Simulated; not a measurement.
Set up this calculation, as the native input.

```
Task                                : band structure
Functional                          : LDA
Potentials or basis                 : built-in PAW
Cutoff                              : 420 eV (not typed: the program's choice for these potentials)
k mesh                              : 7 × 7 × 7
Occupations                         : fermi-dirac, width 0.05 eV
Spin                                : no spin polarisation
Path                                : [["G", "X", "M", "G", "R", "X"], ["M", "R"]]
Points for each segment of the path : 14
```

The system is Li3ClO.

```
Cl O Li
1.0
     3.90834    0.00000    0.00000
     0.00000    3.90834    0.00000
     0.00000    0.00000    3.90834
Cl O Li
1 1 3
Cartesian
  0.0000 0.0000 0.0000
  1.9542 1.9542 1.9542
  1.9542 1.9542 0.0000
  1.9542 0.0000 1.9542
  0.0000 1.9542 1.9542
```

The cell comes from a database or a generator and needn't be the stable form of this composition.

The input as run:

input.yaml

```yaml
crystal:
  lattice:
    - [3.908337, 0.0, 0.0]
    - [0.0, 3.908337, 0.0]
    - [0.0, 0.0, 3.908337]
  atoms:
    - { symbol: Cl, position: [0.0, 0.0, 0.0] }
    - { symbol: O, position: [0.5, 0.5, 0.5] }
    - { symbol: Li, position: [0.5, 0.5, 0.0] }
    - { symbol: Li, position: [0.5, 0.0, 0.5] }
    - { symbol: Li, position: [0.0, 0.5, 0.5] }
hamiltonian:
  xc: lda
  pseudopotentials: { kind: paw }
kpoints:
  mp_grid: { grid: [7, 7, 7] }
  band_path:
    path:
      - [[0.0, 0.0, 0.0], [0.0, 0.5, 0.0], [0.5, 0.5, 0.0], [0.0, 0.0, 0.0], [0.5, 0.5, 0.5], [0.0, 0.5, 0.0]]
      - [[0.5, 0.5, 0.0], [0.5, 0.5, 0.5]]
    npoints: 14
scf:
  occupations: { method: fermi_dirac, width: 0.05 }
  n_extra_bands: 12
output:
  forces: true
  stress: true
  eigenvalues: true
  fatbands: true
  write_density: true
  write_potential: true
  elf: true
  volumetric_format: npy
```

Potentials or basis: built-in PAW.

Launch:

```sh
$ dft run input.yaml --threads 2 --pin off --max-ram 5632MiB --backend cpu --events-out ev --progress --plain --runs-dir out
```

Results of the run:

* Pressure: -5.5 GPa
* Band gap on the k mesh: 4.60 eV, indirect (least direct gap 4.77 eV)
* Band gap along the path: 4.57 eV, indirect (least direct gap 4.61 eV)

Caveat: the PAW data sets come from PBE, with cores solved anew for the run's functional, which leaves a small shift of forces and pressure.

Run time: 4.8 s on 2 threads of Arm Neoverse N1, with other jobs on the host, peak memory 0.31 GiB.
